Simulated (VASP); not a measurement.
CsH, 2 atoms in the cell. Symmetry: Fm-3m, No. 225, cubic system. Conventional cell: a = 6.383 Å, b = 6.383 Å, c = 6.383 Å, α = 90.00°, β = 90.00°, γ = 90.00°. Around Cs (site symmetry m-3m) lie 6 H at 3.19 Å. H (site symmetry m-3m) is surrounded by 6 Cs at 3.19 Å. The cell comes from a database or a generator and needn't be the stable form of this composition.

```yaml
Program: VASP 6.6.1
Task: single point
Functional: PBE
Potentials_or_basis: VASP PAW PBE potentials, release 64 (Cs_sv, H)
Cutoff: 520 eV
k_mesh: 6 × 6 × 6
Occupations: gaussian, width 0.1 eV
Spin: no spin polarisation
Dipole_correction: no
Further_INCAR_settings: ALGO = Normal; EDIFF = 1e-06; NBANDS = 12
```

Potentials or basis: VASP PAW PBE potentials, release 64 (Cs_sv, H).

Command:

```bash
$ cat potpaw_PBE.64/Cs_sv/POTCAR potpaw_PBE.64/H/POTCAR > POTCAR
$ mpirun -np 1 vasp_std > vasp.out
```

Hardware: 1 thread of Intel(R) Xeon(R) 6975P-C (Granite Rapids), on a shared host.

Question: Estimate the wall time of this run.

Answer: Wall time 9.1 s on 1 thread of Intel(R) Xeon(R) 6975P-C (Granite Rapids), with other jobs on the host, peak memory 0.2 GiB. Counts: scf iterations 14, k points 16.
